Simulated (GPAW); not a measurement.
Runs of GPAW 26.7.0 on SiOs. The structure is cubic, space group Pm-3m (No. 221). The conventional cell has a = 2.938 Å, b = 2.938 Å, c = 2.938 Å, α = 90.00°, β = 90.00°, γ = 90.00°. Os (site symmetry m-3m) is surrounded by 8 Si at 2.54 Å. Si (site symmetry m-3m) has 8 Os at 2.54 Å as nearest neighbours. The cell comes from a database or a generator and needn't be the stable form of this composition.

```csv
task,level,potentials or basis,smearing,gap on the mesh (eV),pressure (GPa)
single point,LDA,"the program's PAW data sets (release 1.2.1) made for this functional, pw",fermi-dirac 0.05 eV,none,-6.1
single point,PBE,"GPAW PAW data sets (gpaw-data 1.2.1), pw",gaussian 0.1 eV,none,(a)
single point,RPBE,"the program's PAW data sets (release 1.2.1) made for this functional, pw",gaussian 0.02 eV,none,10.2
single point,PBEsol,"PAW data sets generated in the run's folder for this functional, pw",gaussian 0.1 eV,none,-0.9
```

Alike in all rows: no spin polarisation; cell as given; k mesh 9 × 9 × 9; cutoff (eV) 600.

Problem. Fill in the values left out.

Solution. (a) 6.5.

A k mesh can miss the band edges, and the runs leave out spin-orbit coupling on Os.

A gap of «none» marks a metal or a gap under the smearing width.

Wall time of the runs with 2 atoms in the input: LDA single point, 12 s; PBE single point, 12 s; RPBE single point, 12 s; PBEsol single point, 16 s. They ran on one thread of Arm Neoverse V1. Each time covers all that its run computed. The hosts were shared, so the times are rough.
